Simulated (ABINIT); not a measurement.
Write the native input for ABINIT 10.8.3 (patched build) that does the following.

* Task: single point
* Functional: PBE
* Potentials or basis: JTH PAW PBE v2.0
* Cutoff: 408 eV
* k mesh: 10 × 10 × 7
* Occupations: fermi-dirac, width 0.05 eV
* Spin: no spin polarisation
* Fine-grid cutoff: 816.342 eV

TiSi:

```
CELL_PARAMETERS angstrom
1.81618 -2.11762 0.00000
1.81618 2.11762 0.00000
0.00000 0.00000 3.80393
ATOMIC_POSITIONS crystal
Ti 0.49956 0.50879 0.99349
Si 0.00715 0.00415 0.48948
```

The cell comes from a database or a generator and needn't be the stable form of this composition.

The cell isn't the ideal one: atoms moved at random, drawn with an rms of 0.05 Å.

One way to write it, as run:

run.abi

```
pp_dirpath "./"
pseudos "Ti.GGA_PBE-JTH.xml, Si.GGA_PBE-JTH.xml"

acell 5.2719071033 5.2719071033 7.1883934562
rprim
     0.6510128017    -0.7590667507     0.0000000000
     0.6510128017     0.7590667507     0.0000000000
     0.0000000000     0.0000000000     1.0000000000
ntypat 2
znucl 22 14
natom 2
typat 1 2
xred
     0.4995610000     0.5087900000    -0.0065090000
     0.0071510000     0.0041520000     0.4894810000
chkprim 0
chksymtnons 0
tolsym 1.0e-6

ecut 15.0
pawecutdg 30.0
pawxcdev 0

kptopt 1
ngkpt 10 10 7
nshiftk 1
shiftk 0.0 0.0 0.0

ixc 11

nband 12
occopt 3
tsmear 0.05 eV

nstep 100
tolvrs 1.0e-9

iomode 3
prtwf 0
prteig 0
prtebands 0
enunit 1
prtden 1
prtvha 1
prtvclmb 1
prtpot 1
```

Potentials or basis: JTH PAW PBE v2.0.

Run with:

```sh
$ abinit run.abi > log 2>&1
```

Results of the run:

```json
{
  "Pressure": "0.3 GPa",
  "Largest force": "0.135 eV/Å",
  "Band gap on the k mesh": "none (metal or under the smearing width)",
  "Valence electrons inside the program's atomic spheres": "Ti 10.29; Si 1.51"
}
```

Wall time 2 min on 1 thread of Arm Neoverse V2 (shared host), peak memory 0.18 GiB.
